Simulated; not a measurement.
What a change of settings does to a run on HfPt

The cell is the one relaxed in the Materials Project (mp-11455), not relaxed further here; entries there can be hypothetical. The listed cell was then made from it by scaling, straining or moving an atom.

First run: DFT, LDA, PAW with the program's default frozen-core files, scalar-relativistic.

Command: `dft run input.yaml --threads 1 --pin off --max-ram 2048MiB --backend cpu --events-out ev --progress --plain --runs-dir out` The run took about 3.8 s on 1 thread of a shared machine.

```yaml
crystal:
  lattice:
    - [3.2847754834, 0.0, 0.0]
    - [0.0, 3.2847754834, 0.0]
    - [0.0, 0.0, 3.2847754834]
  atoms:
    - { symbol: Hf, position: [0.0, 0.0, 0.0] }
    - { symbol: Pt, position: [0.5, 0.5, 0.5] }
kpoints:
  mp_grid: { grid: [11, 11, 11] }
scf:
  occupations: { method: fermi_dirac, width: 0.03 }
hamiltonian:
  xc: lda
  pseudopotentials: { kind: paw }
output:
  forces: true
  stress: true
  eigenvalues: true
  efg: { contact_densities: true }
```

Result: converged; pressure -3.03 GPa; no gap on the k mesh; 7 SCF iterations.

No spin–orbit coupling, which matters for the heavy atoms here.

The input is then changed:

```diff
@@ -11,6 +11,7 @@
 scf:
   occupations: { method: fermi_dirac, width: 0.03 }
+  initial_density: { chi_scale: 0.0 }
 hamiltonian:
-  xc: lda
+  xc: pbe
   pseudopotentials: { kind: paw }
 output:
```

Task: Predict the outcome of the changed run.

Result: It converged; pressure 9.25 GPa; no gap on the k mesh; 8 SCF iterations.
